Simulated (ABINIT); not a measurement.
LaS, 2 atoms in the cell. The structure is cubic, space group Fm-3m (No. 225). The conventional cell has a = 5.854 Å, b = 5.854 Å, c = 5.854 Å, α = 90.00°, β = 90.00°, γ = 90.00°. La (site symmetry m-3m) has 6 S at 2.93 Å as nearest neighbours. Around S (site symmetry m-3m) lie 6 La at 2.93 Å. 

* Program: ABINIT 10.8.3 (patched build)
* Task: phonons
* Functional: LDA
* Potentials or basis: JTH PAW LDA v2.0
* Cutoff: 408 eV
* k mesh: 4 × 4 × 4, with 4 shifts
* Occupations: fermi-dirac, width 0.05 eV
* Spin: no spin polarisation
* Stop of the response cycle (tolvrs): 1e-08
* Acoustic sum rule (asr): 1
* Fine-grid cutoff: 816.342 eV

Potentials or basis: JTH PAW LDA v2.0.

Launch:

```sh
$ abinit run.abi > log 2>&1
$ mrgddb < mrgddb.in > mrgddb.log 2>&1
$ anaddb anaddb.abi > anaddb.log 2>&1
```

Hardware: 1 thread of Arm Neoverse V2, with other jobs on the host.

Task: Estimate the wall time of this run.

Result: It took 71 s on 1 thread of Arm Neoverse V2, on a shared host, peak memory 0.29 GiB. Counts: scf iterations 35, mpi ranks 1, k points 10, bands 20, plane waves 945.
